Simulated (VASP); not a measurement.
# SiO₂: convergence, relaxation of the atoms

SiO₂, P1 (no. 1), 9 atoms in the cell. PBE, relaxation of the atoms; PAW potentials Si, O (PBE set). VASP 6.6.1.

Wanted: energy within 1 meV/atom; two shortest distances of each atom within 0.01 Å.

POSCAR:
```
SiO2
1.0
    3.9755720963      2.2952976200      2.6165425814
   -3.9755720963      2.2952976200      2.6165425814
    0.0000000000     -4.5905952400      2.6165425814
Si O
3 6
Direct
    0.2968540000      0.4966140000      0.7101230000
    0.4996030000      0.7280960000      0.2789620000
    0.7195970000      0.2877240000      0.4971730000
    0.3435130000      0.6614620000      0.0043410000
    0.6574530000     -0.0060820000      0.3307040000
    0.0053000000      0.3184940000      0.6633030000
    0.6849400000      0.4981660000      0.3119500000
    0.5154580000      0.3198610000      0.6861790000
    0.2772820000      0.6956650000      0.5172660000
```

The series start from Force threshold EDIFFG (eV/Å): -0.02; Electronic threshold EDIFF (eV): 1e-6; Relaxation method: conjugate gradient, POTIM 0.5; Mixing and least electronic steps: default. Each series keeps the choices made before it, and each single choice may use up half of a tolerance.

## Force threshold EDIFFG (eV/Å)

| Force threshold EDIFFG (eV/Å) | Energy less reference (meV/atom) | Two shortest distances of each atom, largest deviation (Å) | Time (s) |
|---|---|---|---|
| -0.1 | 0.7 | 0.003 | 77 |
| -0.05 | 0.3 | 0.004 | 121 |
| -0.03 | 0.3 | 0.004 | 153 |
| -0.02 | 0.2 | 0.004 | 144 |
| -0.01 | 0.2 | 0.003 | 160 |
| -0.005 | 0.0 | 0.000 | 332 |
| -0.002 (reference) | 0.0 | 0.000 | 339 |

## Electronic threshold EDIFF (eV)

| Electronic threshold EDIFF (eV) | Energy less reference (meV/atom) | Two shortest distances of each atom, largest deviation (Å) | Time (s) |
|---|---|---|---|
| 0.001 | 0.0 | 0.001 | 58 |
| 0.0001 | -0.1 | 0.002 | 85 |
| 1e-5 | -0.1 | 0.001 | 87 |
| 1e-6 | -0.1 | 0.001 | 121 |
| 1e-7 (reference) | 0.0 | 0.000 | 108 |

## Relaxation method

| Relaxation method | Energy less reference (meV/atom) | Two shortest distances of each atom, largest deviation (Å) | Time (s) |
|---|---|---|---|
| conjugate gradient, POTIM 0.5 | 0.0 | 0.000 | 58 |
| conjugate gradient, POTIM 0.2 | 0.0 | 0.001 | 50 |
| conjugate gradient, POTIM 1.0 | -0.1 | 0.001 | 73 |
| quasi-Newton, POTIM 0.5 | -0.1 | 0.001 | 45 |
| quasi-Newton, POTIM 0.3, 10 steps kept | 0.0 | 0.001 | 38 |
| quasi-Newton, POTIM 0.5, at least 5 electronic steps | 0.0 | 0.001 | 65 |
| damped dynamics, POTIM 0.2, SMASS 0.4 | -0.4 | 0.002 | 206 |
| damped dynamics, POTIM 0.4, SMASS 0.8 | crashed | crashed | 29 |
| velocity quench, POTIM 0.1 | 0.0 | 0.001 | 50 |

VASP's message at the runs that stop: internal error in: us.F  at line: 1398 internal ERROR SETYLM_AUG: -21 10 519 39 -22 9 9 If you are not a developer, you should not encounter this problem. Please submit a bug report.

## Mixing and least electronic steps

| Mixing and least electronic steps | Energy less reference (meV/atom) | Two shortest distances of each atom, largest deviation (Å) | SCF iterations | Time (s) |
|---|---|---|---|---|
| default | 0.0 | 0.000 | 49 | 38 |
| MAXMIX 40 | 0.0 | 0.001 | 52 | 36 |
| NELMIN 4 | 0.0 | 0.000 | 56 | 39 |
| NELMIN 4, MAXMIX 40 | 0.0 | 0.001 | 56 | 43 |
| ALGO Fast | 0.0 | 0.000 | 51 | 40 |

## Question

The rows run from the loosest to the tightest (no order: relaxation method, mixing and least electronic steps). For each series: choose the loosest value from which every tighter one stays within half of the tolerance; where there is no order, keep the first row unless others stay within half of the tolerance and take at least 30 % less time, and then take the fastest.

## Answer

- Force threshold EDIFFG (eV/Å): -0.05
- Electronic threshold EDIFF (eV): 0.001
- Relaxation method: quasi-Newton, POTIM 0.3, 10 steps kept
- Mixing and least electronic steps: default

A joint check of all choices isn't shown.

## The input

INCAR:
```
SYSTEM = SiO2
ALGO = Normal
EDIFF = 0.001
EDIFFG = -0.05
ENCUT = 500
IBRION = 1
ISIF = 2
ISMEAR = 0
KPAR = 8
LASPH = .TRUE.
LCHARG = .FALSE.
LREAL = .FALSE.
LWAVE = .FALSE.
NELM = 100
NFREE = 10
NSW = 150
POTIM = 0.3
PREC = Normal
SIGMA = 0.05
```

KPOINTS:
```
k-points
0
Gamma
  3 3 3
```

Commands:
```
cat potpaw_PBE.64/Si/POTCAR potpaw_PBE.64/O/POTCAR > POTCAR
mpirun -np 8 vasp_std > vasp.out
```

Limits: the start was distorted on purpose (atoms moved at random), so the space group given is the start's and not the crystal's.

The chosen input took VASP 6.6.1 38 s on 8 cores (Intel Xeon Platinum 8259CL @ 2.50GHz (Skylake/Cascade Lake)), a shared host.

## An input that fails: ionic step far too long

VASP's message: internal error in: us.F  at line: 1398 internal ERROR SETYLM_AUG: 11 -27 41 41 10 1 -28 If you are not a developer, you should not encounter this problem. Please submit a bug report.

Changes against the starting input:
```
- NELM = 100
- IBRION = 2
- NSW = 150
- POTIM = 0.5
+ NELM = 60
+ IBRION = 3
+ NSW = 30
+ POTIM = 5.0
+ SMASS = 0.4
```
